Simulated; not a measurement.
Predict the output of the script below (Python API).

Script `fatbands_lipd.py`:
```python
# -*- coding: utf-8 -*-
"""Fat bands of LiPd at high-symmetry points."""

from pathlib import Path
import warnings

import dft as az
import numpy as np
import pandas as pd


def main():
    warnings.simplefilter("ignore", az.DeckWarning)

    vectors = np.array([
        [2.977, 0.0, 0.0],
        [0.0, 2.977, 0.0],
        [0.0, 0.0, 2.977],
    ])
    cell = (
        az.Lattice.of(vectors)
        .atom("Li", (0.0, 0.0, 0.0))
        .atom("Pd", (0.5, 0.5, 0.5))
    )

    points = {"G": (0.0, 0.0, 0.0), "X": (0.0, 0.5, 0.0), "M": (0.5, 0.5, 0.0), "R": (0.5, 0.5, 0.5)}
    base = (
        cell.calculation()
        .kpoints(mesh=(8, 8, 8))
        .basis(17 * az.Ha)
        .occupations("cold")
        .functional("pbesol", dispersion="d3bjatm")
        .band_structure(list(points.values()), intervals=1)
        .fat_bands()
    )
    outcome = base.run(threads=1, pin="off")
    report = outcome.report
    file = Path(outcome.write_results("results")) / "fatbands.tsv"
    names = file.read_text().splitlines()[0].lstrip("# ").split("\t")
    table = pd.read_csv(file, sep="\t", comment="#", names=names)
    near = table[table.e_minus_ef.abs() < 2]
    for ik, label in enumerate(points):
        print(label)
        for _, row in near[near.ik == ik].iterrows():
            main = row[names[4:]].astype(float).nlargest(2)
            print(f"   band {int(row.band):3d} {row.e_minus_ef:7.3f} eV  " + ", ".join(f"{k} {v:.2f}" for k, v in main.items()))


if __name__ == "__main__":
    main()
```

```console
$ python fatbands_lipd.py
G
   band   8  -0.797 eV  pd1_l2_4D 1.00, li0_l0_1S 0.00
   band   9  -0.797 eV  pd1_l2_4D 1.00, li0_l0_1S 0.00
   band  10  -0.797 eV  pd1_l2_4D 1.00, li0_l0_1S 0.00
X
   band   7  -1.812 eV  pd1_l2_4D 1.00, li0_l0_1S 0.00
   band   8  -1.812 eV  pd1_l2_4D 1.00, li0_l0_1S 0.00
   band   9  -0.703 eV  pd1_l2_4D 1.00, li0_l0_1S 0.00
   band  10  -0.037 eV  li0_l0_2S 0.97, pd1_l1_4P 0.02
   band  11   1.416 eV  pd1_l2_4D 0.23, pd1_l0_4S 0.00
M
   band   7  -1.542 eV  pd1_l2_4D 1.00, li0_l0_1S 0.00
   band   8  -1.542 eV  pd1_l2_4D 1.00, li0_l0_1S 0.00
   band   9  -0.052 eV  pd1_l2_4D 1.00, li0_l0_1S 0.00
   band  10   1.356 eV  pd1_l1_4P 0.00, li0_l0_1S 0.00
   band  11   1.356 eV  pd1_l1_4P 0.00, li0_l0_1S 0.00
R
   band   8   0.002 eV  pd1_l2_4D 1.00, li0_l0_1S 0.00
   band   9   0.002 eV  pd1_l2_4D 1.00, li0_l0_1S 0.00
```

Caveats:
- Dispersion corrections can be off by several per cent in the lattices of metals, and by several GPa in the pressure at a fixed cell.
- For a metal this k-point mesh is coarse: on a finer one energies can move by several to tens of meV an atom and pressures by half a GPa or more, differences at one mesh by less.
- The structure is a deposited one; some such entries were measured under pressure or heat, so a shift against it needn't be the functional's error alone.
- Levels are Kohn-Sham eigenvalues on this mesh, without spin-orbit coupling.
- Energies are less the Fermi level and bands count from 0. Only the largest channels are printed, equivalent atoms hold more, and in degenerate sets the split between sites is arbitrary; shells that the potentials lack have no channel.
- Hardware and time: 3.2 s on 1 thread of AMD EPYC 7R43 64-Core Processor (Zen 3) (shared host), peak memory 0.4 GiB.
